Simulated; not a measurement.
# Ti3AlC: how the plane-wave cutoff moves the results

Theory: DFT PBE, scalar-relativistic, plane waves, PAW.

```yaml
crystal:
  lattice:
    - [4.23983, -0.02805, -0.00986]
    - [-0.02805, 4.19403, 0.00003]
    - [-0.00986, 0.00003, 4.18091]
  atoms:
    - { symbol: Ti, position: [0.51633, 0.49825, 0.96972] }
    - { symbol: Ti, position: [0.50908, 0.02369, 0.50127] }
    - { symbol: Ti, position: [0.98550, 0.50681, 0.45722] }
    - { symbol: Al, position: [0.00321, 0.00284, 0.01618] }
    - { symbol: C, position: [0.47234, 0.49954, 0.49494] }
```

```
Γ-centred k-mesh               : 8×8×8
occupation rule                : Gaussian smearing, 0.1 eV
spin treatment                 : unpolarised
valence charge of the PAW sets : Ti 12, Al 3, C 4
```

The atoms stay fixed while the plane-wave cutoff is varied. ΔE is the energy extrapolated to zero smearing, less that of the reference run (600 eV). The cell was strained and its atoms displaced at random, so that forces don't vanish. Pressure is positive in compression and holds a correction for the finite cutoff (Pulay stress).

Times are rough; the reference took 2.1 min on 1 thread of Intel(R) Xeon(R) Processor @ 2.50GHz (Skylake/Cascade Lake), with other jobs on the host, peak memory 0.9 GiB.

Question: One run gave ΔE = 117 meV/atom and P = -0.51 GPa. Which plane-wave cutoff did it use, of 200, 250, 300, 350, 420?

Answer: 300 eV. All runs:

```
cutoff (eV)  ΔE (meV/atom) P (GPa) largest change of a force component (eV/Å) plane waves at Γ  wall time (s)
        200           3520     4.27                                       0.727               461             47
        250            718    -2.35                                       0.258               689             46
        300            117    -0.51                                       0.071               879             56
        350           13.9    -0.67                                       0.005              1095             63
        420           1.54    -0.74                                       0.001              1417             77
        600           0.00    -0.75                                       0.000              2503            120
```